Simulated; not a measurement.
A relaxation computed with an electronic-structure code, from input to last step.

```yaml
crystal:
  lattice:
    - [3.9588999045, 0.0, 0.0]
    - [-1.9794499523, 3.4285078883, 0.0]
    - [0.0, 0.0, 10.0555662061]
  atoms:
    - { symbol: Ca, position: [0.3333333333, 0.6666666667, 0.2924085651] }
    - { symbol: Ca, position: [0.6666666667, 0.3333333333, 0.7924085651] }
    - { symbol: Ge, position: [0.3333333333, 0.6666666667, 0.6046492559] }
    - { symbol: Ge, position: [0.6666666667, 0.3333333333, 0.1046492559] }
    - { symbol: Ge, position: [0.0, 0.0, -4.88209e-05] }
    - { symbol: Ge, position: [0.0, 0.0, 0.4999511791] }
basis:
  ecutwfc: 500
kpoints:
  mp_grid: { grid: [12, 12, 4] }
hamiltonian:
  xc: r2scan
scf:
  occupations: { method: gaussian, width: 0.1 }
output:
  forces: true
  stress: true
  eigenvalues: true
relax:
  adjacent_minimum: "off"
  f_tol: 0.01
  max_steps: 30
  cell: { stress_tol: 0.1, fix: [volume] }
```

```bash
dft run input.yaml --threads 1 --pin off --max-ram 2560MiB --backend cpu --events-out ev --progress --plain --runs-dir out
```

Computed with DFT r2SCAN, scalar-relativistic, plane waves, PAW.

The volume is held at 0.97 times that of the relaxed cell.

Of 4 frames 3 are shown, positions in Å and forces in eV/Å; the SCF threshold varies from step to step. Steps run on the plane waves of an earlier cell, with a Pulay correction in the pressure. The basis is chosen afresh for the last frame, the zero of the energies, and at times for earlier ones too; energy and pressure step there, also at an unchanged geometry.

```xyz
6
Lattice="3.9589 0.0000 0.0000 -1.9794 3.4285 0.0000 0.0000 0.0000 10.0556" Properties=species:S:1:pos:R:3:forces:R:3 pbc="T T T" step=1 free_energy_over_end_meV_per_atom=0.12 pressure_GPa=1.89
Ca    0.0000    2.2857    2.9403    0.0000    0.0000   -0.0034
Ca    1.9794    1.1428    7.9681    0.0000    0.0000   -0.0034
Ge    0.0000    2.2857    6.0801    0.0000    0.0000    0.0578
Ge    1.9794    1.1428    1.0523    0.0000    0.0000    0.0578
Ge    0.0000    0.0000   -0.0005    0.0000    0.0000   -0.0544
Ge    0.0000    0.0000    5.0273    0.0000    0.0000   -0.0544
6
Lattice="3.9622 0.0000 0.0000 -1.9811 3.4314 0.0000 0.0000 0.0000 10.0388" Properties=species:S:1:pos:R:3:forces:R:3 pbc="T T T" step=2 free_energy_over_end_meV_per_atom=0.01 pressure_GPa=1.83
Ca    0.0000    2.2876    2.9351    0.0000    0.0000   -0.0028
Ca    1.9811    1.1438    7.9545    0.0000    0.0000   -0.0028
Ge    0.0000    2.2876    6.0751    0.0000    0.0000   -0.0082
Ge    1.9811    1.1438    1.0557    0.0000    0.0000   -0.0082
Ge    0.0000    0.0000   -0.0054    0.0000    0.0000    0.0110
Ge    0.0000    0.0000    5.0140    0.0000    0.0000    0.0110
6
Lattice="3.9646 0.0000 0.0000 -1.9823 3.4335 0.0000 0.0000 0.0000 10.0264" Properties=species:S:1:pos:R:3:forces:R:3 pbc="T T T" step=4 free_energy_over_end_meV_per_atom=0.00 pressure_GPa=1.82
Ca    0.0000    2.2890    2.9305    0.0000    0.0000   -0.0010
Ca    1.9823    1.1445    7.9437    0.0000    0.0000   -0.0010
Ge    0.0000    2.2890    6.0676    0.0000    0.0000    0.0037
Ge    1.9823    1.1445    1.0544    0.0000    0.0000    0.0037
Ge    0.0000    0.0000   -0.0043    0.0000    0.0000   -0.0027
Ge    0.0000    0.0000    5.0089    0.0000    0.0000   -0.0027
```

Time: 3.9 min on 1 thread of Arm Neoverse V2 (shared host), peak memory 0.77 GiB.